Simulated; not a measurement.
Cell and atoms are relaxed with the symmetry kept. Start:

Space group P6_3mc (No. 186). a = 4.049 Å, b = 4.049 Å, c = 6.673 Å, α = 90.00°, β = 90.00°, γ = 120.00°
```tsv
atom	site	symmetry	x	y	z
Ga	2b	3m.	0.3333	0.6667	0.9999
As	2b	3m.	0.3333	0.6667	0.3741
```

All numbers below come from DFT PBE+D3(BJ), scalar-relativistic, plane waves, PAW.

Settings: cutoff 420 eV, Γ-centred mesh 12×12×6 on the computed 4-atom cell, Gaussian smearing of 0.02 eV; no spin polarisation.

Q: What does it relax to?

A: The volume goes down by 0.84 Å³/atom to 22.84 Å³/atom, and the energy falls by 6.0 meV/atom. Final structure:
```
Ga As
1.0
     3.99933    0.00000    0.00000
    -1.99967    3.46352    0.00000
     0.00000    0.00000    6.59673
Ga As
2 2
Direct
  0.33333 0.66667 0.00010
  0.66667 0.33333 0.50010
  0.33333 0.66667 0.37390
  0.66667 0.33333 0.87390
```

This wurtzite form isn't the usual stable structure of the compound.

Cost: 1 run of about 1.3 core-minutes, on Intel Xeon Platinum 8259CL (Skylake/Cascade Lake) (shared hosts).